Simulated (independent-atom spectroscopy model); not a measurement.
## TbTe₂: X-ray fluorescence

Material: TbTe₂, density 7.795 g/cm³ (from a DFT-relaxed cell). Simulated primary fluorescence of a thick homogeneous sample (Sherman equation, xraylib cascade cross sections); no secondary enhancement or detector response. Only a fixed set of main lines is modelled (Kα, Kβ; from Sc Lℓ, Lη, Lα, Lβ1-4,6,15, Lγ1-3; from Gd Mα and Mβ, which are rough), and Siegbahn partners within 80 eV are merged at their weighted mean. Lines under 1 keV or 0.3 % are left out.

Conditions: 40 keV photons, incidence 30°, take-off 60° from the surface.

```
energy (keV)  assignment  relative intensity  depth (μm)
       3.768    Te Lα1,2                0.67         2.0
       4.029      Te Lβ1                0.41         2.3
      27.202      Te Kα2                53.3          27
      27.472      Te Kα1               100.0          27
      30.978    Te Kβ1,3                31.5          30
      31.704      Te Kβ2                 6.3          31
```

The depth is the 1/e sampling depth of each line in this geometry.

No peak is listed for Tb: its lines are not excited, lie outside the range or fall under the cut.
